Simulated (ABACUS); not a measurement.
Sb: equation of state with PBE

Sb:

```xyz
2
Lattice="2.1542 1.2437 3.7580 -2.1542 1.2437 3.7580 0.0000 -2.4875 3.7580" Properties=species:S:1:pos:R:3 pbc="T T T"
Sb    0.0000    0.0000    8.6416
Sb    0.0000    0.0000    2.6324
```

```json
{"Program": "ABACUS 3.10.1", "Task": "equation of state", "Functional": "PBE", "Potentials or basis": "PseudoDojo NC SR 0.4.1 PBE standard", "Cutoff": "1361 eV", "Density cutoff": "5442 eV", "Basis": "TZDP LCAO (the cutoffs set its grid)", "k mesh": "8 × 8 × 8", "Occupations": "fermi-dirac, width 0.05 eV", "Spin": "no spin polarisation"}
```

```
Equilibrium volume                        : 31.96 Å³/atom (rough: see the caveat)
Bulk modulus at fixed shape and positions : 50 GPa (rough)
```

Energy against volume, from the lowest point:
```csv
volume (Å³/atom),energy (meV/atom)
28.393,76.91
28.998,51.04
29.602,31.19
30.206,16.62
30.810,6.91
31.414,1.48
32.018,0.00
```

All runs of the series together: 88 s on 4 threads of AMD EPYC 7B13 (Zen 3), on a shared host.

Caveat: the atomic orbitals were generated for these runs and aren't a published set; the minimum lies near or beyond the end of the volumes run; the cell was scaled at fixed shape and fractional positions, which overstates the stiffness of a crystal with free parameters, most of all of layers and chains; the basis of atomic orbitals isn't converged, which shifts pressures, moduli and gaps. Spin-orbit coupling is left out, which matters for the levels of Sb.
